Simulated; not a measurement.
The system is LaTe.

```
La Te
1.0
     0.00000    3.21800    3.21800
     3.21800    0.00000    3.21800
     3.21800    3.21800    0.00000
La Te
1 1
Direct
  0.00000 0.00000 0.00000
  0.50000 0.50000 0.50000
```

- Program: an electronic-structure code
- Task: relaxation of cell and atoms
- Functional: RPBE
- Dispersion: D3(BJ)
- Potentials or basis: built-in PAW
- Cutoff: 420 eV (not typed: the program's choice for these potentials)
- k mesh: 7 × 7 × 7
- Occupations: fermi-dirac, width 0.05 eV
- Spin: no spin polarisation

At the start: volume 33.32 Å³/atom.

**Question.** How do energy, volume and symmetry change on relaxing?

**Answer.** It ends after 7 steps and the volume is 26.03 Å³/atom (-21.9 %); space group Fm-3m (No. 225, to 0.05 Å).

The path:
| step | energy change (eV) | largest force (eV/Å) | volume (Å³) |
| --- | --- | --- | --- |
| 1 | 0.0000 | 0.0000 | 66.65 |
| 2 | -0.7512 | 0.0000 | 57.37 |
| 3 | -0.8474 | 0.0000 | 49.13 |
| 4 | -0.9081 | 0.0000 | 52.54 |
| 5 | -0.9097 | 0.0000 | 52.10 |
| 6 | -0.9097 | 0.0000 | 52.05 |
| 7 | -0.9082 | 0.0000 | 52.05 |

Final structure:
```yaml
crystal:
  lattice:
    - [0.00000, 2.96349, 2.96349]
    - [2.96349, 0.00000, 2.96349]
    - [2.96349, 2.96349, 0.00000]
  atoms:
    - { symbol: La, position: [0.00000, 0.00000, 0.00000] }
    - { symbol: Te, position: [0.50000, 0.50000, 0.50000] }
```

Caveat: the volume moved by over 15 %; the plane-wave basis is chosen anew once the cell has moved, so the energies of steps on either side of that aren't comparable; the volume moved by -22 % from the deposited cell, more than functionals usually miss; pairwise dispersion overbinds metals, which lowers pressure and volume; the PAW data sets come from PBE, with cores solved anew for the run's functional, which leaves a small shift of forces and pressure.

Cost: the RPBE+D3(BJ) cell relaxation behind this (2 atoms in its input) needed 5 s of wall time on 2 threads of Intel Xeon Platinum 8488C (Sapphire Rapids), with a peak memory of 0.44 GiB. Launch command: `dft run input.yaml --threads 2 --pin off --max-ram 5632MiB --backend cpu --events-out ev --progress --plain --runs-dir out`. The host was shared, and the program was a development build.
